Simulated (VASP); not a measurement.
Sn2Pt:

```xyz
3
Lattice="0.0000 3.2125 3.2125 3.2125 0.0000 3.2125 3.2125 3.2125 0.0000" Properties=species:S:1:pos:R:3 pbc="T T T"
Pt    0.0000    0.0000    0.0000
Sn    4.8187    4.8187    4.8187
Sn    1.6062    1.6062    1.6062
```

```yaml
Program: VASP 6.6.1
Task: relaxation of cell and atoms
Functional: r2SCAN
Potentials_or_basis: VASP PAW PBE potentials, release 64 (Pt, Sn_d)
Cutoff: 600 eV
k_mesh: 6 × 6 × 6
Occupations: fermi-dirac, width 0.05 eV
Spin: no spin polarisation
```

At the start: pressure 2.5 GPa; volume 22.10 Å³/atom.

Q: Where does the relaxation end?

A: Over 3 steps the energy falls by 4.2 meV/atom and the volume is 22.65 Å³/atom (+2.5 %); space group Fm-3m (No. 225, to 0.05 Å).

Step by step:
```
step  energy change (eV)  largest force (eV/Å)  pressure (GPa)  volume (Å³)
   1              0.0000                0.0000            2.54        66.31
   2              0.0001                0.0000           -2.23        69.72
   3             -0.0126                0.0000           -0.01        67.96
```

Final structure:
```
CELL_PARAMETERS angstrom
0.00000 3.23899 3.23899
3.23899 0.00000 3.23899
3.23899 3.23899 0.00000
ATOMIC_POSITIONS crystal
Pt 0.00000 0.00000 0.00000
Sn 0.75000 0.75000 0.75000
Sn 0.25000 0.25000 0.25000
```

Caveat: the PAW data sets were made with another functional, which shifts forces and pressure a little.

Timing: the r2SCAN cell relaxation behind this (3 atoms in its input) took 3.4 min of wall time on one MPI rank of Intel Xeon Platinum 8488C (Sapphire Rapids). Launch command: `mpirun -np 1 vasp_std > vasp.out`. The host was shared, so the time is rough.
